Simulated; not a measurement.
# NbRh: single point with PBE

Crystal: NbRh.

```
CELL_PARAMETERS angstrom
2.84200 0.00000 0.00000
0.00000 2.84200 0.00000
0.00000 0.00000 3.80900
ATOMIC_POSITIONS crystal
Rh 0.50000 0.50000 0.50000
Nb 0.00000 0.00000 0.00000
```

* Program: an electronic-structure code
* Task: single point
* Functional: PBE
* Potentials or basis: all-electron LAPW, scalar-relativistic
* Cutoff: 247 eV (chosen from the basis error)
* Basis error allowed: 0.001 eV/atom
* k mesh: 9 × 9 × 7
* Occupations: fermi-dirac, width 0.05 eV
* Spin: no spin polarisation

| Quantity | Value |
| --- | --- |
| Pressure | 7.3 GPa |
| Band gap on the k mesh | none (metal or under the smearing width) |

Stress tensor (GPa, compression positive):
```
6.04 0.00 0.00
0.00 6.04 0.00
0.00 0.00 9.71
```

Levels at points of the mesh, in eV from the Fermi level:
```
           k point  band 24  band 25  band 26  band 27  band 28  band 29  band 30  band 31  band 32  band 33
(0.00, 0.00, 0.00)    -5.01    -2.26    -2.26    -0.93    -0.70     1.22     4.17     4.17     4.42     4.50
```

It took 38 s on 1 thread of Arm Neoverse N1, with other jobs on the host, peak memory 0.38 GiB.
